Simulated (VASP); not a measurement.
**BaHg in VASP: convergence with PREC**

Input of the first run (PREC Low); the others differ in this setting and in those tied to it:

INCAR

```
SYSTEM = BaHg
ALGO = Normal
EDIFF = 1E-7
ENCUT = 520
GGA = PE
ISIF = 2
ISMEAR = 1
LASPH = .True.
LCHARG = .False.
LREAL = .False.
LWAVE = .False.
NELM = 60
PREC = Low
SIGMA = 0.1
```

File KPOINTS:

```
k-points
0
Gamma
  5 5 5
  0 0 0
```

POSCAR

```
BaHg
1.0
    4.1787600400      0.0000000000      0.0000000000
    0.0000000000      4.1787600400      0.0000000000
    0.0000000000      0.0000000000      4.1787600400
Hg Ba
1 1
Direct
    0.5015680000      0.4968130000      0.4985410000
   -0.0018480000     -0.0045300000     -0.0014360000
```

Potentials or basis: VASP PAW PBE potentials, release 64 (Hg, Ba_sv).

Command:

```bash
$ cat potpaw_PBE.64/Hg/POTCAR potpaw_PBE.64/Ba_sv/POTCAR > POTCAR
$ mpirun -np 1 vasp_std > vasp.out
```

The cell isn't the ideal one: atoms moved at random, drawn with an rms of 0.02 Å.

The cell comes from a database or a generator and needn't be the stable form of this composition.

Hardware: 1 thread of Intel(R) Xeon(R) Platinum 8259CL CPU @ 2.50GHz (Skylake/Cascade Lake), with other jobs on the host.

```csv
PREC,"energy less the tightest run, at zero smearing (meV/atom)",SCF cycles,CPU time (s),peak memory (GiB)
Low,-0.06,15,21,0.17
Medium,-0.12,15,21,0.17
Single,-0.08,15,34,0.18
Normal,0.00,15,22,0.19
High,-0.02,15,34,0.19
Accurate,0.00,15,36,0.23
```

Against the tightest run, the energy stays within 1 meV/atom from Low on. The tightest run that finished is the yardstick and may itself not be fully converged.

The run has no spin-orbit coupling, so splittings on Ba, Hg are missing.
